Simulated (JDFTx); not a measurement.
# BaSi2 (P-3m1) in JDFTx: equation of state

Aim: energy against volume of BaSi2 in PBEsol, for its equilibrium volume and stiffness.

All numbers are computed with JDFTx 1.7.0 (patched build); they aren't measurements. Logs are shortened: lines on timing, memory, paths and dates and some standing lists are left out, and cuts for length are marked. The log counts tension as positive stress, the text compression.

## Step 1: The structure

Symmetry: P-3m1, No. 164, trigonal system. Conventional cell: a = 4.062 Å, b = 4.062 Å, c = 5.409 Å, α = 90.00°, β = 90.00°, γ = 120.00°. Ba (site symmetry -3m) is surrounded by 6 Si at 3.33 Å. Si (site symmetry 3m) is surrounded by 3 Si at 2.45 Å.

The cell is a database's computed one.

## Step 2: Equation of state, PBEsol, 24.22 Å³/atom (volume scaled by 0.94)

The input, BaSi2.in:

```
lattice \
    7.5194159558    -3.7597079780     0.0000000000 \
    0.0000000000     6.5120052393     0.0000000000 \
    0.0000000000     0.0000000000    10.0130675621
coords-type Lattice
ion Ba     0.0000000000     0.0000000000     0.0000000000 1
ion Si     0.3333333333     0.6666666667     0.4357641500 1
ion Si     0.6666666667     0.3333333333     0.5642358500 1

ion-species pseudo/Ba.upf
ion-species pseudo/Si.upf
elec-cutoff 22 176
elec-ex-corr gga-PBEsol
kpoint-folding 8 8 5
elec-smearing Fermi 0.0018374661
elec-n-bands 15
electronic-SCF nIterations 100 energyDiffThreshold 1e-09
electronic-minimize nIterations 30 energyDiffThreshold 1e-7
forces-output-coords Cartesian

dump-name run.$VAR
dump End Ecomponents EigStats BandEigs Kpoints Forces Stress ElecDensity Dtot KEdensity
```

Potentials or basis: PseudoDojo-SR-PBEsol-0.4.1-standard with smoothed tails.

Run with:

```sh
$ jdftx -c 1 -i BaSi2.in -o BaSi2.out
```

The program printed:

```text
*************** JDFTx 1.7.0 (patched build) ***************

Input parsed successfully to the following command list (including defaults):
[... the input with its defaults ...]

---------- Setting up symmetries ----------

Found 24 point-group symmetries of the bravais lattice
Found 12 space-group symmetries with basis
Applied RMS atom displacement 3.54469e-10 bohrs to make symmetries exact.

---------- Initializing the Grid ----------
R =
[      7.51942     -3.75971            0  ]
[            0      6.51201            0  ]
[            0            0      10.0131  ]
unit cell volume = 490.305
G =
[   0.835595   0.482431         -0  ]
[          0   0.964862          0  ]
[          0         -0   0.627499  ]
Minimum fftbox size, Smin = [  48  48  60  ]
Chosen fftbox size, S = [  48  48  60  ]

---------- Initializing tighter grid for wavefunction operations ----------
R =
[      7.51942     -3.75971            0  ]
[            0      6.51201            0  ]
[            0            0      10.0131  ]
unit cell volume = 490.305
G =
[   0.835595   0.482431         -0  ]
[          0   0.964862          0  ]
[          0         -0   0.627499  ]
Minimum fftbox size, Smin = [  32  32  44  ]
Chosen fftbox size, S = [  32  32  48  ]

---------- Exchange Correlation functional ----------
Initalized PBEsol GGA exchange.
Initalized PBEsol GGA correlation.

---------- Setting up pseudopotentials ----------
Width of ionic core gaussian charges (only for fluid interactions / plotting) set to 0

Reading pseudopotential file 'pseudo/Ba.upf':
  'Ba' pseudopotential, 'PBESOL' functional
  Generated using ONCVPSP code by D. R. Hamann
  10 valence electrons, 3 orbitals, 6 projectors, 1001 radial grid points, with lMax = 2
    5S    l: 0   occupation:  2.0   eigenvalue: -1.238581
    5P    l: 1   occupation:  6.0   eigenvalue: -0.688736
    6S    l: 0   occupation:  2.0   eigenvalue: -0.119319
  Core radius for overlap checks: 2.08 bohrs.

Reading pseudopotential file 'pseudo/Si.upf':
  'Si' pseudopotential, 'PBESOL' functional
  Generated using ONCVPSP code by D. R. Hamann
  4 valence electrons, 2 orbitals, 6 projectors, 1001 radial grid points, with lMax = 2
    3S    l: 0   occupation:  2.0   eigenvalue: -0.395742
    3P    l: 1   occupation:  2.0   eigenvalue: -0.149099
  Core radius for overlap checks: 1.86 bohrs.

Initialized 2 species with 3 total atoms.

Folded 1 k-points by 8x8x5 to 320 k-points.

---------- Setting up k-points, bands, fillings ----------
Reduced to 40 k-points under symmetry.
Computing the number of bands and number of electrons
Calculating initial fillings.
nElectrons:  18.000000   nBands: 15   nStates: 40

----- Setting up reduced wavefunction bases (one per k-point) -----
average nbasis = 2416.697 , ideal nbasis = 2416.540

---------- Setting up ewald sum ----------
Optimum gaussian width for ewald sums = 2.619461 bohr.
Real space sum over 1089 unit cells with max indices [  5  5  4  ]
Reciprocal space sum over 2535 terms with max indices [  6  6  7  ]

---------- Allocating electronic variables ----------
Initializing wave functions:  linear combination of atomic orbitals
Note: number of bands (15) exceeds available atomic orbitals (13)
Ba pseudo-atom occupations:   s ( 2 2 )  p ( 6 )
Si pseudo-atom occupations:   s ( 2 )  p ( 2 )
	FillingsUpdate:  mu: +0.457422467  nElectrons: 18.000000
LCAOMinimize: Iter:   0  F: -33.4966005134745828  |grad|_K:  2.044e-03  alpha:  1.000e+00
	FillingsUpdate:  mu: +0.440645625  nElectrons: 18.000000
LCAOMinimize: Iter:   1  F: -33.5106889541203188  |grad|_K:  1.386e-04  alpha:  7.018e-01  linmin:  2.129e-02  cgtest: -2.038e-01
	FillingsUpdate:  mu: +0.440926652  nElectrons: 18.000000
[... 5 lines of inner loops ...]
LCAOMinimize: Iter:   4  F: -33.5107552134889275  |grad|_K:  3.038e-07  alpha:  8.467e-01  linmin:  2.739e-04  cgtest: -1.903e-04
	FillingsUpdate:  mu: +0.441203250  nElectrons: 18.000000
LCAOMinimize: Iter:   5  F: -33.5107552138360063  |grad|_K:  1.872e-08  alpha:  8.342e-01  linmin: -3.100e-03  cgtest:  1.427e-02
LCAOMinimize: Converged (|Delta F|<1.000000e-06 for 2 iters).

-------- Electronic minimization -----------
Will mix electronic density at each iteration.
	FillingsUpdate:  mu: +0.441203250  nElectrons: 18.000000
	FillingsUpdate:  mu: +0.346978106  nElectrons: 18.000000
SCF: Cycle:  0   F: -33.628270328882643   dF: -1.175e-01   |Residual|: 1.362e-01   |deigs|: 1.442e-01
	FillingsUpdate:  mu: +0.340500035  nElectrons: 18.000000
SCF: Cycle:  1   F: -33.686886116157510   dF: -5.862e-02   |Residual|: 6.514e-02   |deigs|: 1.909e-02
	FillingsUpdate:  mu: +0.338695845  nElectrons: 18.000000
SCF: Cycle:  2   F: -33.702613079729716   dF: -1.573e-02   |Residual|: 1.541e-02   |deigs|: 1.432e-02
	FillingsUpdate:  mu: +0.339581184  nElectrons: 18.000000
SCF: Cycle:  3   F: -33.702673504201506   dF: -6.042e-05   |Residual|: 6.539e-03   |deigs|: 2.656e-03
	FillingsUpdate:  mu: +0.339354559  nElectrons: 18.000000
SCF: Cycle:  4   F: -33.702802591122754   dF: -1.291e-04   |Residual|: 9.860e-04   |deigs|: 1.160e-03
	FillingsUpdate:  mu: +0.339301707  nElectrons: 18.000000
SCF: Cycle:  5   F: -33.702805246230980   dF: -2.655e-06   |Residual|: 4.450e-04   |deigs|: 2.589e-04
	FillingsUpdate:  mu: +0.339326319  nElectrons: 18.000000
SCF: Cycle:  6   F: -33.702806147650719   dF: -9.014e-07   |Residual|: 8.864e-05   |deigs|: 1.519e-04
	FillingsUpdate:  mu: +0.339328967  nElectrons: 18.000000
SCF: Cycle:  7   F: -33.702806280260511   dF: -1.326e-07   |Residual|: 3.449e-05   |deigs|: 1.248e-04
	FillingsUpdate:  mu: +0.339329056  nElectrons: 18.000000
SCF: Cycle:  8   F: -33.702806338871220   dF: -5.861e-08   |Residual|: 2.106e-05   |deigs|: 1.467e-04
	FillingsUpdate:  mu: +0.339329506  nElectrons: 18.000000
SCF: Cycle:  9   F: -33.702806352414704   dF: -1.354e-08   |Residual|: 9.580e-06   |deigs|: 7.056e-05
	FillingsUpdate:  mu: +0.339329964  nElectrons: 18.000000
SCF: Cycle: 10   F: -33.702806359614613   dF: -7.200e-09   |Residual|: 1.714e-06   |deigs|: 1.759e-04
	FillingsUpdate:  mu: +0.339329974  nElectrons: 18.000000
SCF: Cycle: 11   F: -33.702806360622944   dF: -1.008e-09   |Residual|: 1.226e-06   |deigs|: 8.311e-05
	FillingsUpdate:  mu: +0.339329927  nElectrons: 18.000000
SCF: Cycle: 12   F: -33.702806361312525   dF: -6.896e-10   |Residual|: 3.999e-07   |deigs|: 1.271e-04
	FillingsUpdate:  mu: +0.339329922  nElectrons: 18.000000
SCF: Cycle: 13   F: -33.702806361422326   dF: -1.098e-10   |Residual|: 1.857e-07   |deigs|: 5.551e-05
SCF: Converged (|Delta E|<1.000000e-09 for 2 iters).

Setting wave functions to eigenvectors of Hamiltonian

# Stress tensor in Cartesian coordinates [Eh/a0^3]:
[ -6.92033e-05            0            0  ]
[            0 -6.92033e-05            0  ]
[            0            0  1.29286e-06  ]

# Ionic positions in lattice coordinates:
ion Ba   0.000000000000000   0.000000000000000   0.000000000000000 1
ion Si   0.333333333333333   0.666666666666667   0.435764150000000 1
ion Si   0.666666666666667   0.333333333333333   0.564235850000000 1

# Forces in Cartesian coordinates:
force Ba   0.000000000000000  -0.000000000000000   0.000000000000000 1
force Si   0.000000000000000   0.000000000000000   0.000206144623603 1
force Si  -0.000000000000000  -0.000000000000000  -0.000206144623603 1

# Energy components:
   Eewald =      -31.7777423391250622
       EH =        3.1218726855667560
     Eloc =      -12.5343315868915575
      Enl =        4.6943308231585226
      Exc =       -9.7694811594993070
 Exc_core =        2.8990933945591220
       KE =        9.6636981761148135
-------------------------------------
     Etot =      -33.7025600061167125
       TS =        0.0002463553056116
-------------------------------------
        F =      -33.7028063614223257

IonicMinimize: Iter:   0  F: -33.702806361422326  |grad|_K:  9.718e-05
IonicMinimize: Converged (|grad|_K<1.000000e-04).

#--- Lowdin population analysis ---
# oxidation-state Ba +1.655
# oxidation-state Si -0.559 -0.559

Dumping 'run.eigStats' ...
	eMin: -0.679790 at state 0 ( [ +0.000000 +0.000000 +0.000000 ] spin 0 )
	HOMO: +0.339171 at state 18 ( [ +0.000000 +0.500000 +0.000000 ] spin 0 )
	mu  : +0.339330
	LUMO: +0.341644 at state 5 ( [ +0.000000 +0.125000 +0.400000 ] spin 0 )
	eMax: +0.587141 at state 19 ( [ +0.000000 +0.500000 +0.200000 ] spin 0 )
	HOMO-LUMO gap: +0.002473
	Optical gap  : +0.025653 at state 12 ( [ +0.000000 +0.250000 -0.200000 ] spin 0 )
Done!
[note: the Lowdin charges miss the electrons that lie outside the files' atomic orbitals]
```

Run time: 36 s. Hardware: 1 thread of AMD EPYC 9R45 (Zen 5), shared host; peak memory 0.16 GiB.

Results:

| Property | Result |
| --- | --- |
| Free energy | -917.1001 eV |
| Pressure | 1.3 GPa |
| Largest force | 0.011 eV/Å |
| Band gap on the k mesh | none (metal or under the smearing width) |

Caveat: this release of the barium file is off.

## Step 3: Equation of state, PBEsol, 24.73 Å³/atom (volume scaled by 0.96)

BaSi2.in: that of step 2 with these lines changed.

```diff
@@ -1,5 +1,5 @@
 lattice \
-    7.5194159558    -3.7597079780     0.0000000000 \
-    0.0000000000     6.5120052393     0.0000000000 \
-    0.0000000000     0.0000000000    10.0130675621
+    7.5723713341    -3.7861856671     0.0000000000 \
+    0.0000000000     6.5578659421     0.0000000000 \
+    0.0000000000     0.0000000000    10.0835844457
 coords-type Lattice
```

Potentials or basis: PseudoDojo-SR-PBEsol-0.4.1-standard with smoothed tails.

Run with:

```sh
$ jdftx -c 1 -i BaSi2.in -o BaSi2.out
```

Wall time 36 s (1 thread of AMD EPYC 9R45 (Zen 5), shared host); peak memory 0.16 GiB.

Results (log left out):

| Item | Value |
| --- | --- |
| Free energy | -917.1067 eV |
| Pressure | 0.1 GPa |
| Largest force | 0.008 eV/Å |
| Band gap on the k mesh | none (metal or under the smearing width) |

Caveat: this release of the barium file is off.

## Step 4: Equation of state, PBEsol, 25.25 Å³/atom (volume scaled by 0.98)

BaSi2.in: that of step 3 with these lines changed.

```diff
@@ -1,5 +1,5 @@
 lattice \
-    7.5723713341    -3.7861856671     0.0000000000 \
-    0.0000000000     6.5578659421     0.0000000000 \
-    0.0000000000     0.0000000000    10.0835844457
+    7.6245962350    -3.8122981176     0.0000000000 \
+    0.0000000000     6.6030940330     0.0000000000 \
+    0.0000000000     0.0000000000    10.1531286051
 coords-type Lattice
```

Run with:

```sh
$ jdftx -c 1 -i BaSi2.in -o BaSi2.out
```

Run time: 47 s. Hardware: 1 thread of AMD EPYC 9R45 (Zen 5), shared host; peak memory 0.16 GiB.

Results (log left out):

| Item | Value |
| --- | --- |
| Free energy | -917.1016 eV |
| Pressure | -1.1 GPa |
| Largest force | 0.027 eV/Å |
| Band gap on the k mesh | none (metal or under the smearing width) |

Caveat: this release of the barium file is off.

(Part 1 of 2 ends here.)
